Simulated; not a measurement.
**LuF3**

Method: PBE with spin–orbit coupling; two-component spinors; PAW, 420 eV, 8×8×6 k-mesh, Gaussian smearing of 0.05 eV. The datasets are the program's generated set soft_2.

```xyz
4
Lattice="3.9261 0.0000 0.0000 -1.9630 3.4001 0.0000 0.0000 0.0000 4.3065" Properties=species:S:1:pos:R:3 pbc="T T T"
F     0.0000    2.2667    2.6012
F     1.9630    1.1334    1.7053
F     0.0000    0.0000    0.0000
Lu    0.0000    0.0000    2.1533
```

The chain of runs began from a structure of the Materials Project database, expanded in volume; all values here are this work's own. Such entries can be computed or ordered models and not known phases.

The run above is the reference. The same cell was run again with other input settings; several of them aren't fit for production, so the rows show the settings' effect and aren't properties of the material.

| keys changed | outcome | ΔE (meV/atom) | P (GPa) | gap on the mesh (eV) | cell moment (μB) | largest force component (eV/Å) | SCF iterations | rough core-seconds | new warnings |
| --- | --- | --- | --- | --- | --- | --- | --- | --- | --- |
| none (reference) | converged | 0.0 | 0.1 | 6.44 | 0.00 (no moment typed) | 0.008 | – | – | – |
| basis.xc_grid: 4; scf.eigensolver.kind: "davidson"; hamiltonian.dispersion: "d3bjatm" | converged | – | -1.2 | 6.44 | 0.00 (no moment typed) | 0.012 | 12 | 60 | – |
| basis.ecutwfc: 420 → "44.1 Ry"; scf.convergence.dr2_threshold: 1e-11 | converged | -4.4 | 0.0 | 6.44 | 0.00 (no moment typed) | 0.008 | 15 | 60 | – |
| scf.lower_state_search: "full"; kpoints.mp_grid.grid: [8, 8, 6] → [3, 3, 2] | converged | 16.3 | 0.4 | 6.43 | 0.00 (no moment typed) | 0.006 | 14 | 60 | – |
| accuracy: "low"; scf.algorithm: "direct_min" | converged | 0.0 | 0.1 | 6.44 | 0.00 (no moment typed) | 0.008 | 9 | 140 | – |
| scf.occupations.width: 0.05 → null; scf.occupations.method: "gaussian" → "tetrahedron"; basis.ecutrho_ratio: 4 → 6 | converged | 0.0 | 0.1 | 6.44 | 0.00 (no moment typed) | 0.008 | 11 | 30 | band table not solved further; tetrahedron derivatives may miss energy slope |

These changes also left energy (to 0.1 meV/atom), pressure, gap, moment and forces as in the reference: scf.occupations.width: 0.05 → null; scf.occupations.method: "gaussian" → "tetrahedron_uncorrected".

ΔE is the energy with the smearing extrapolated to zero. It is left out where the change alters the Hamiltonian or the spin treatment. The varied runs start from atomic densities (corrected by the program's trained start where that serves), with the default search for lower states unless a row changes it.

Task: What happens with these changes: hamiltonian.xc: "pbe" → "r2scan"; kpoints.mp_grid.grid: [8, 8, 6] → [10, 10, 8]?

Result: outcome converged, P (GPa) -4.0, gap on the mesh (eV) 6.87, cell moment (μB) 0.00 (no moment typed), largest force component (eV/Å) 0.084, SCF iterations 11, rough core-seconds 100, new warnings cutoff below recommended.

Task: What happens with these changes: scf.occupations.width: 0.05 → null; scf.occupations.method: "gaussian" → "tetrahedron"; basis.ecutwfc: 420 → "550 eV"; scf.lower_state_search: "standard"?

Result: outcome converged, ΔE (meV/atom) -4.0, P (GPa) 0.0, gap on the mesh (eV) 6.44, cell moment (μB) 0.00 (no moment typed), largest force component (eV/Å) 0.008, SCF iterations 11, rough core-seconds 40, new warnings band table not solved further; tetrahedron derivatives may miss energy slope.

The pair part of a dispersion correction pulls inward (a three-body part mostly pushes out), and in metals and ionic crystals with large ions it often overbinds.

Of the reference: Semilocal functionals underestimate band gaps, commonly by a third or more.

Hardware used for the timed runs behind this: 4 threads of Arm Neoverse V2. The hosts were shared with other jobs. The program was a development build.
